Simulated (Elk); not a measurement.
# CdS (Hawleyite) (F-43m) in Elk: a series of runs

The runs below take CdS (Hawleyite) through band structure, with TB-mBJ, PBEsol, LDA.

Everything below comes from runs of Elk 11.2.3 (patched build). Logs are shortened: lines on timing, memory, paths and dates and some standing lists are left out, and cuts for length are marked.

### 1 The crystal as given

It takes space group F-43m (No. 216, cubic). The conventional cell has a = 5.833 Å, b = 5.833 Å, c = 5.833 Å, α = 90.00°, β = 90.00°, γ = 90.00°. Cd (site symmetry -43m) is surrounded by 4 S at 2.53 Å. Around S (site symmetry -43m) lie 4 Cd at 2.53 Å.

### 2 Band structure, TB-mBJ

elk.in

```
tasks
  0
  21

xctype
  100 208 12

rgkmax
  8.0

gmaxvr
  14.0

lmaxapw
  9

lmaxo
  8

nrmtscf
  1.5

nempty
  8

epsengy
  1e-05

maxscl
  120

stype
  3

swidth
  0.001837466

mixtype
  1

beta0
  0.15

metagga
  .true.

plot1d
  10 80
  0.0 0.0 0.0
  0.5 0.0 0.5
  0.5 0.25 0.75
  0.375 0.375 0.75
  0.0 0.0 0.0
  0.5 0.5 0.5
  0.625 0.25 0.625
  0.5 0.25 0.75
  0.5 0.5 0.5
  0.375 0.375 0.75

sppath
  './'

avec
  0.00000000000 5.51138624247 5.51138624247
  5.51138624247 0.00000000000 5.51138624247
  5.51138624247 5.51138624247 0.00000000000

atoms
  2
  'Cd.in'
  1
  0.0000000000 0.0000000000 0.0000000000   0.000 0.000 0.000
  'S.in'
  1
  0.7500000000 0.7500000000 0.7500000000   0.000 0.000 0.000

ngridk
  8 8 8
```

Cd.in

```
 'Cd'                                       : spsymb
 'cadmium'                                  : spname
  -48.0000                                  : spzn
   204912.7176                              : spmass
  0.288675E-06    2.4200    41.8471    600    : rminsp, rmt, rmaxsp, nrmt
  15                                        : nstsp
   1   0   1   2.00000  T                   : nsp, lsp, ksp, occsp, spcore
   2   0   1   2.00000  T
   2   1   1   2.00000  T
   2   1   2   4.00000  T
   3   0   1   2.00000  T
   3   1   1   2.00000  T
   3   1   2   4.00000  T
   3   2   2   4.00000  T
   3   2   3   6.00000  T
   4   0   1   2.00000  T
   4   1   1   2.00000  F
   4   1   2   4.00000  F
   4   2   2   4.00000  F
   4   2   3   6.00000  F
   5   0   1   2.00000  F
   1                                        : apword
    0.1500   0  F                           : apwe0, apwdm, apwve
   0                                        : nlx
   5                                        : nlorb
   0   2                                    : lorbl, lorbord
    0.1500   0  F                           : lorbe0, lorbdm, lorbve
    0.1500   1  F
   1   2                                    : lorbl, lorbord
    0.1500   0  F                           : lorbe0, lorbdm, lorbve
    0.1500   1  F
   2   2                                    : lorbl, lorbord
    0.1500   0  F                           : lorbe0, lorbdm, lorbve
    0.1500   1  F
   1   2                                    : lorbl, lorbord
    0.1500   0  F                           : lorbe0, lorbdm, lorbve
   -2.3934   0  T
   2   2                                    : lorbl, lorbord
    0.1500   0  F                           : lorbe0, lorbdm, lorbve
   -0.4270   0  T
```

S.in

```
 'S'                                        : spsymb
 'sulphur'                                  : spname
  -16.0000                                  : spzn
   58450.91931                              : spmass
  0.500000E-06    2.0500    35.5775    400    : rminsp, rmt, rmaxsp, nrmt
   7                                        : nstsp
   1   0   1   2.00000  T                   : nsp, lsp, ksp, occsp, spcore
   2   0   1   2.00000  T
   2   1   1   2.00000  T
   2   1   2   4.00000  T
   3   0   1   2.00000  F
   3   1   1   2.00000  F
   3   1   2   2.00000  F
   1                                        : apword
    0.1500   0  F                           : apwe0, apwdm, apwve
   0                                        : nlx
  4    : nlorb
   0   2                                    : lorbl, lorbord
    0.1500   0  F                           : lorbe0, lorbdm, lorbve
    0.1500   1  F
   1   2                                    : lorbl, lorbord
    0.1500   0  F                           : lorbe0, lorbdm, lorbve
    0.1500   1  F
   0   2                                    : lorbl, lorbord
    0.1500   0  F                           : lorbe0, lorbdm, lorbve
   -0.6346   0  T
   2   2
    0.3000   0  F
    0.3000   1  F
```

Potentials or basis: APW+lo.

Run with:

```
> OMP_NUM_THREADS=2 elk
```

INFO.OUT:

```text
┌─────────────────────────┐
│ Elk code version 11.2.3 │
└─────────────────────────┘

All units are atomic (Hartree, Bohr, etc.)

┌─────────────────────────────────────────────────┐
│ Ground-state run starting from atomic densities │
└─────────────────────────────────────────────────┘

Lattice vectors :
   0.000000000       5.511386242       5.511386242
   5.511386242       0.000000000       5.511386242
   5.511386242       5.511386242       0.000000000

Reciprocal lattice vectors :
 -0.5700185970      0.5700185970      0.5700185970
  0.5700185970     -0.5700185970      0.5700185970
  0.5700185970      0.5700185970     -0.5700185970

Unit cell volume      :    334.8208843
Brillouin zone volume :   0.7408445084

Muffin-tin inner radius fraction :   0.1000000000E-01

Nuclei treated as point charges

Species : 1 (Cd)
 parameters loaded from : Cd.in
 name : cadmium
 nuclear charge    :   -48.00000000
 electronic charge :    48.00000000
 atomic mass :    204912.7176
 muffin-tin radius :    2.420000000
 number of radial points in muffin-tin :   1797
 inner part over the whole radius :   0.9990336014E-02
 number on inner part of muffin-tin    :   1184
 approximate nuclear radius :   0.8708852602E-04
 number of mesh points to nuclear radius :    435
 atomic positions (lattice), magnetic fields (Cartesian) :
  1 :   0.00000000  0.00000000  0.00000000    0.00000000  0.00000000  0.00000000

Species : 2 (S)
 parameters loaded from : S.in
 name : sulphur
 nuclear charge    :   -16.00000000
 electronic charge :    16.00000000
 atomic mass :    58450.91931
 muffin-tin radius :    2.050000000
 number of radial points in muffin-tin :   1197
 inner part over the whole radius :   0.9911938843E-02
 number on inner part of muffin-tin    :    783
 approximate nuclear radius :   0.6195814986E-04
 number of mesh points to nuclear radius :    263
 atomic positions (lattice), magnetic fields (Cartesian) :
  1 :   0.75000000  0.75000000  0.75000000    0.00000000  0.00000000  0.00000000

Total number of atoms per unit cell :    2
Total muffin-tin volume :    95.45253012
 ratio of muffin-tin to unit cell volume :   0.2850853534

Spin treatment :
 spin-unpolarised

Number of Bravais lattice symmetries :   48
Number of crystal symmetries         :   24
Crystal has no inversion symmetry
Complex Hermitian eigensolver will be used

k-point grid :      8     8     8
k-point offset :    0.000000000       0.000000000       0.000000000
k-point set is reduced with full crystal symmetry group
Total number of k-points :       43

Muffin-tin radius times maximum |G+k| :    8.000000000
 using average radius
Maximum |G+k| for APW functions       :    3.579418345
Maximum (1/2)|G+k|²                   :    6.406117843
Maximum |G| for potential and density :    16.00000000
Constant for pseudocharge density :   10
 order of it for each species :   17  17
 order of it for pair densities of each species (exact exchange by exxq0 0: 19) :   15  11
Radial integration step length :    1

G-vector grid sizes :     40    40    40
Number of G-vectors :    23169

Maximum angular momentum used for
 APW functions            :    9
 outer part of muffin-tin :    8
 inner part of muffin-tin :    2

Total nuclear charge    :   -64.00000000
Total core charge       :    40.00000000
Total valence charge    :    24.00000000
Total excess charge     :    0.000000000
Total electronic charge :    64.00000000

Effective Wigner radius, rₛ :    1.076914733

Number of empty states         :     16
Total number of valence states :     29
Total number of core states    :     40

Third-order local-orbitals added for an l without core states : T
Total number of local-orbitals :     32

Using Libxc version 7.0.0
Exchange-correlation functional :    100   208    12
 mgga_x_tb09; lda_c_pw
 gradient requirement :    6
 meta-GGA
 potential-only functional

Smearing type :    3
 Fermi-Dirac
Smearing width :   0.1837466000E-02
Effective electronic temperature (K) :    580.2258717

Mixing type :    1
 Adaptive linear mixing

Kohn-Sham potential initialised from atomic data

┌──────────────────────────────┐
│ Self-consistent loop started │
└──────────────────────────────┘

┌─────────────────┐
│ Loop number : 1 │
└─────────────────┘

Energies :
 Fermi                       :    -0.54317062840780
 sum of occupied eigenvalues :     -3809.4727260488
 electron kinetic            :      6391.4560804504
 core electron kinetic       :      6139.0216219738
 Coulomb                     :     -12303.588335548
 Coulomb potential           :     -9687.9091222417
 nuclear-nuclear             :     -588.28305571114
 electron-nuclear            :     -13752.859796424
 Madelung                    :     -7459.6337744275
 xc potential                :     -513.01968425746
 exchange                    :      0.0000000000000
 correlation                 :      0.0000000000000
 electron entropic           :    -0.43420394725485E-11
 total energy                :     -5912.1322550980

Density of states at Fermi energy :   0.5442370841E-07
 (states/Hartree/unit cell)

Estimated indirect band gap :   0.9336499557E-01
 from k-point 1 to k-point 1
Estimated direct band gap   :   0.9336499557E-01
 at k-point 1

Charges :
 core                        :    40.00000000
 valence                     :    24.00000000
 interstitial                :    1.694370228
 muffin-tins (core leakage)
  species : 1 (Cd)
   atom 1                    :    46.58592687     (  0.2039469025E-03)
  species : 2 (S)
   atom 1                    :    15.71970290     (  0.4254233366E-04)
 total in muffin-tins        :    62.30562977
 total calculated charge     :    63.99991472
 total charge                :    64.00000000
 error                       :   0.8528310426E-04

Tran-Blaha '09 constant c :    1.478894909

┌─────────────────┐
│ Loop number : 2 │
└─────────────────┘

Energies :
 Fermi                       :    -0.20908719047783
 sum of occupied eigenvalues :     -3699.1590421628
 electron kinetic            :      6310.0198419543
 core electron kinetic       :      6095.9187710546
 Coulomb                     :     -12198.009843626
 Coulomb potential           :     -9665.2427931105
 nuclear-nuclear             :     -588.28305571114
 electron-nuclear            :     -13564.603483748
 Madelung                    :     -7365.3884470705
 xc potential                :     -343.93609100661
 exchange                    :      0.0000000000000
 correlation                 :      0.0000000000000
 electron entropic           :    -0.41086277324890E-11
 total energy                :     -5887.9900016714

Density of states at Fermi energy :   0.5475556364E-07
 (states/Hartree/unit cell)

Estimated indirect band gap :   0.7929816656E-01
 from k-point 1 to k-point 1
Estimated direct band gap   :   0.7929816656E-01
 at k-point 1

Charges :
 core                        :    40.00000000
 valence                     :    24.00000000
 interstitial                :    2.608837939
 muffin-tins (core leakage)
  species : 1 (Cd)
   atom 1                    :    46.52181466     (  0.4121190102E-03)
  species : 2 (S)
   atom 1                    :    14.86934740     (  0.8541488154E-04)
 total in muffin-tins        :    61.39116206
 total calculated charge     :    63.99964272
 total charge                :    64.00000000
 error                       :   0.3572753912E-03

Tran-Blaha '09 constant c :    1.358683962

RMS change in Kohn-Sham potential (target) :    433.2051841     (   1000000.000    )
Absolute change in total energy (target)   :    24.14225343     (  0.1000000000E-05)

[... 14 loops left out; their totals and residuals stand in TOTENERGY.OUT and RMSDVS.OUT ...]

┌──────────────────┐
│ Loop number : 17 │
└──────────────────┘

Energies :
 Fermi                       :     0.16181310470592
 sum of occupied eigenvalues :     -3591.8965311843
 electron kinetic            :      6275.8272414999
 core electron kinetic       :      6080.5291888298
 Coulomb                     :     -12090.288794753
 Coulomb potential           :     -9622.9894445654
 nuclear-nuclear             :     -588.28305571114
 electron-nuclear            :     -13391.823701889
 Madelung                    :     -7278.7940724698
 xc potential                :     -244.73432811886
 exchange                    :      0.0000000000000
 correlation                 :      0.0000000000000
 electron entropic           :    -0.39159182629050E-11
 total energy                :     -5814.4615532526

Density of states at Fermi energy :   0.5442272790E-07
 (states/Hartree/unit cell)

Estimated indirect band gap :   0.9915673237E-01
 from k-point 1 to k-point 1
Estimated direct band gap   :   0.9915673237E-01
 at k-point 1

Charges :
 core                        :    40.00000000
 valence                     :    24.00000000
 interstitial                :    3.579425704
 muffin-tins (core leakage)
  species : 1 (Cd)
   atom 1                    :    46.22689759     (  0.5905494040E-03)
  species : 2 (S)
   atom 1                    :    14.19367670     (  0.1773674262E-03)
 total in muffin-tins        :    60.42057430
 total calculated charge     :    63.99934564
 total charge                :    64.00000000
 error                       :   0.6543562755E-03

Tran-Blaha '09 constant c :    1.290547730

RMS change in Kohn-Sham potential (target) :   0.4492561434E-02 (   1000000.000    )
Absolute change in total energy (target)   :   0.3724844646E-06 (  0.1000000000E-05)

Convergence targets achieved

┌──────────────────┐
│ Loop number : 18 │
└──────────────────┘

Energies :
 Fermi                       :     0.16181313558918
 sum of occupied eigenvalues :     -3591.8965441307
 electron kinetic            :      6275.8272431283
 core electron kinetic       :      6080.5291876210
 Coulomb                     :     -12090.288810450
 Coulomb potential           :     -9622.9894445394
 nuclear-nuclear             :     -588.28305571114
 electron-nuclear            :     -13391.823733182
 Madelung                    :     -7278.7940881804
 xc potential                :     -244.73434271965
 exchange                    :      0.0000000000000
 correlation                 :      0.0000000000000
 electron entropic           :    -0.39159187360952E-11
 total energy                :     -5814.4615673218

Density of states at Fermi energy :   0.5442273219E-07
 (states/Hartree/unit cell)

Estimated indirect band gap :   0.9915672836E-01
 from k-point 1 to k-point 1
Estimated direct band gap   :   0.9915672836E-01
 at k-point 1

Charges :
 core                        :    40.00000000
 valence                     :    24.00000000
 interstitial                :    3.579425577
 muffin-tins (core leakage)
  species : 1 (Cd)
   atom 1                    :    46.22689785     (  0.5905493468E-03)
  species : 2 (S)
   atom 1                    :    14.19367657     (  0.1773674451E-03)
 total in muffin-tins        :    60.42057442
 total calculated charge     :    63.99934564
 total charge                :    64.00000000
 error                       :   0.6543562183E-03

Tran-Blaha '09 constant c :    1.290547748

┌──────────────────────────────┐
│ Self-consistent loop stopped │
└──────────────────────────────┘

Warning : core states of species 1 leak from the muffin-tin :   0.5905493468E-03

Warning : core states of species 2 leak from the muffin-tin :   0.1773674451E-03

Wrote STATE.OUT
```

Wall time 1.9 min (2 threads of Arm Neoverse V1, shared host); peak memory 0.16 GiB.

What came out:

| Property | Result |
| --- | --- |
| Band gap on the k mesh | 2.70 eV, direct |
| Band gap along the path | 2.70 eV, direct |

Levels at the corners of the path, in eV from the valence-band top:
| point | band 9 | band 10 | band 11 | band 12 | band 13 | band 14 | band 15 | band 16 |
| --- | --- | --- | --- | --- | --- | --- | --- | --- |
| Γ | -7.11 | 0.00 | 0.00 | 0.00 | 2.70 | 7.50 | 7.50 | 7.50 |
| X | -6.67 | -3.44 | -1.66 | -1.66 | 4.69 | 5.38 | 10.39 | 12.11 |
| W | -6.53 | -3.36 | -1.94 | -1.94 | 6.34 | 6.47 | 8.36 | 8.83 |
| K | -6.57 | -3.40 | -2.21 | -1.34 | 5.34 | 6.44 | 9.39 | 9.84 |
| Γ | -7.11 | 0.00 | 0.00 | 0.00 | 2.70 | 7.50 | 7.50 | 7.50 |
| L | -6.76 | -3.85 | -0.66 | -0.66 | 4.33 | 7.83 | 7.83 | 8.72 |
| U | -6.57 | -3.40 | -2.21 | -1.34 | 5.34 | 6.44 | 9.39 | 9.84 |
| W | -6.53 | -3.36 | -1.94 | -1.94 | 6.34 | 6.47 | 8.36 | 8.83 |
| L | -6.76 | -3.85 | -0.66 | -0.66 | 4.33 | 7.83 | 7.83 | 8.72 |
| K | -6.57 | -3.40 | -2.21 | -1.34 | 5.34 | 6.44 | 9.39 | 9.84 |

Caveat: this is a model potential without an energy functional, so only levels have meaning; some core charge leaks from the spheres.

(Part 1 of 3 ends here.)
